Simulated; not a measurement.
## Nb₃Si: computed properties

These are results of DFT r2SCAN, scalar-relativistic, plane waves, PAW, not measurements.

Cutoff 500 eV; k points 10×10×10 on the computed 4-atom cell (Γ-centred); Gaussian smearing, width 0.10 eV; no spin polarisation.

The structure is relaxed at this level of theory with its symmetry kept. Whether it is the stable form of this composition wasn't checked.

```
Nb Si
1.0
     4.05981    0.00000    0.00000
     0.00000    4.05981    0.00000
     0.00000    0.00000    4.05981
Nb Si
3 1
Direct
  0.00000 0.50000 0.50000
  0.50000 0.00000 0.50000
  0.50000 0.50000 0.00000
  0.00000 0.00000 0.00000
```

- Space group: Pm-3m (No. 221)
- Volume per atom: 16.73 Å³
- Formation energy from the elements' standard states (uncorrected): -0.281 eV/atom
- Generalised Kohn–Sham band gap: none (metal)
- Density of states at the Fermi level: 3.00 states/eV per cell
- Löwdin character within 0.5 eV of the Fermi level: Nb 4d 84 %, Si 3p 9 %
- Bulk modulus: 184 GPa
- Its pressure derivative: 4.0
- Bader charges (e): Nb (3 in the cell) 0.43, Si (1 in the cell) -1.28

Cost: 6 runs of about 2.5 core-minutes in all, on Arm Neoverse V1 (shared hosts).